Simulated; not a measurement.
**LaSF**

Computed with an electronic-structure code (plane waves, PAW, 500 eV cutoff): r²SCAN, scalar-relativistic, no spin polarisation, Γ-centred 6×6×4 mesh, 0.05 eV Gaussian smearing; PAW files: the program's generated set soft_2.

```
La S F
1.0
     4.05380    0.00000    0.00000
     0.00000    4.05380    0.00000
     0.00000    0.00000    6.97372
La S F
2 2 2
Direct
  0.50000 0.00000 0.22990
  0.00000 0.50000 0.77010
  0.50000 0.00000 0.65164
  0.00000 0.50000 0.34836
  0.00000 0.00000 0.00000
  0.50000 0.50000 0.00000
```

The chain of runs began from a cell as deposited in COD, expanded in volume.

The cell has space group P4/nmm (read at 0.01 Å). In it the stress is 0.02, 0.02, -0.03, 0.00, 0.00, 0.00 GPa and the largest force component 0.004 eV/Å. Each change below starts from this cell, without further relaxation. Stress is in GPa, positive in compression, in the order xx, yy, zz, yz, xz, xy; energies are counted from the cell above.

Question: What happens when atom 3 (S) is moved by 0.05 Å along z?

Answer: The energy changes by 8.6 meV per cell, and the force on it along the shift is -0.336 eV/Å (−F/u = 6.71 eV/Å²). Stress: 0.19, 0.19, -0.19, 0.00, 0.00, 0.00. The gap on the mesh goes from 1.87 eV to 1.86 eV.
```
atom  Fx (eV/Å)     Fy      Fz
 La1      0.000  0.000   0.032
 La2      0.000  0.000   0.079
  S3      0.000  0.000  -0.336
  S4      0.000  0.000   0.028
  F5      0.000  0.000   0.098
  F6      0.000  0.000   0.098
```
In a harmonic crystal the energy would rise by −½F·u = ½ × 6.71 × 0.05² eV = 8.4 meV, which matches.

Question: What stress follows from an engineering strain of 2 % in zz, atoms carried along?

Answer: -1.31, -1.31, -2.68, 0.00, 0.00, 0.00 GPa; the energy changes by 19.8 meV per cell.
| atom | Fx (eV/Å) | Fy | Fz |
| --- | --- | --- | --- |
| La1 | 0.000 | 0.000 | -0.037 |
| La2 | 0.000 | 0.000 | 0.037 |
| S3 | 0.000 | 0.000 | -0.046 |
| S4 | 0.000 | 0.000 | 0.046 |
| F5 | 0.000 | 0.000 | 0.000 |
| F6 | 0.000 | 0.000 | 0.000 |
The change of the stress over the strain gives a clamped-atom stiffness of about 132 GPa for this component, a secant value that lies under the elastic constant in tension and over it in compression, by several per cent for each per cent of strain.
In a harmonic crystal the energy would rise by V(½Cε² − σ₀ε), with σ₀ the stress of the unstrained cell, = 19.3 meV, which matches.

Question: All atoms and the cell are disturbed at random:
```xyz
6
Lattice="4.0295 -0.0265 -0.0377 -0.0265 4.1062 0.0198 -0.0648 0.0341 6.9592" Properties=species:S:1:pos:R:3 pbc="T T T"
La    1.9850   -0.0066    1.5919
La   -0.0611    2.1141    5.3824
S     1.9758    0.0288    4.4627
S    -0.0844    2.0406    2.4292
F     0.0108    0.0041    0.0392
F     2.0487    2.0067   -0.0138
```
Give the energy change, the stress and the forces.

Answer: 57.1 meV per cell; stress 0.25, -1.40, 0.27, -0.32, 1.09, 0.70 GPa. The gap on the mesh goes from 1.87 eV to 1.88 eV.
| atom | Fx (eV/Å) | Fy | Fz |
| --- | --- | --- | --- |
| La1 | 0.032 | -0.095 | -0.057 |
| La2 | 0.019 | -0.131 | -0.153 |
| S3 | -0.050 | -0.056 | 0.517 |
| S4 | 0.237 | 0.159 | 0.105 |
| F5 | 0.002 | -0.018 | -0.250 |
| F6 | -0.239 | 0.141 | -0.162 |

Kohn–Sham gaps of semilocal functionals lie under measured ones, often by a third or more. No spin–orbit coupling, a notable omission for heavy elements.

Timing: 4 timed runs behind this (r2SCAN single point; inputs of 6 atoms) needed 5 to 25 s of wall time each, on 4 threads of Arm Neoverse V1. Launch command: `dft run input.yaml --threads 4 --pin off --max-ram 8192MiB --backend cpu --events-out ev --progress --plain --runs-dir out`. The hosts were shared, and the program was a development build.
